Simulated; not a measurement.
## Energy ranking of AlCo structures

Theory: DFT PBE, scalar-relativistic, plane waves, PAW. All cells share a 420 eV cutoff and Γ-centred k meshes spaced at most 0.3 Å⁻¹ (0.19 for metals, 2π included).

Temperature and zero-point effects are left out. Larger cells and other orderings weren't all tried, so the list isn't exhaustive. For metals, differences of a few meV/atom aren't resolved. Magnetic atoms first started from parallel or listed moments, and other orders weren't tried. A dash marks a run without spin. The functional can misorder magnetic and non-magnetic phases.

```
#                   started from         space group  atoms  V (Å³/atom)  ΔE (meV/atom)  gap on mesh (eV)  net m per atom / largest site m (μB)  rattle test
1                  database cell     Pm-3m (No. 221)      2         11.6              0              0.00                           0.00 / 0.00      returns
2  sites of a reported LiPd cell     P-6m2 (No. 187)      2         12.3            265              0.00                           0.33 / 0.73            -
3  nickel arsenide type, changed  P6_3/mmc (No. 194)      4         12.2            347              0.00                                     -            -
4                 rock salt type     Fm-3m (No. 225)      2         13.7            838              0.00                                     -  falls lower
5                      CoSn type    P6/mmm (No. 191)      6         14.5            845              0.00                                     -            -
```

The lowest structure: Space group Pm-3m (No. 221), cubic, a = 2.852 Å. Around Al lie 8 Co at 2.47 Å and 6 Al at 2.85 Å; around Co lie 8 Al at 2.47 Å and 6 Co at 2.85 Å. Its energy against the elements is -0.59 eV/atom. Formation energies are uncorrected and refer to the lowest elemental structures computed at the same level.

```
Al Co
1.0
     2.85190    0.00000    0.00000
     0.00000    2.85190    0.00000
     0.00000    0.00000    2.85190
Al Co
1 1
Direct
  0.00000 0.00000 0.00000
  0.50000 0.50000 0.50000
```

The second: Space group P-6m2 (No. 187), hexagonal, a = 2.736 Å, c = 3.796 Å. Al is coordinated by 6 Co at 2.47 Å and 6 Al at 2.74 Å; around Co lie 6 Al at 2.47 Å and 6 Co at 2.74 Å.

Time and hardware: 12 of the runs behind this took 1.9 s to 5.5 min of wall time each (median 30 s), on 1 to 4 threads of various Arm Neoverse and Intel Xeon processors (where recorded). Launch command of the longest: `dft run input.yaml --threads 1 --pin off --max-ram 2560MiB --backend cpu --events-out ev --progress --plain --runs-dir out`. Some hosts were shared, and the program was a development build.
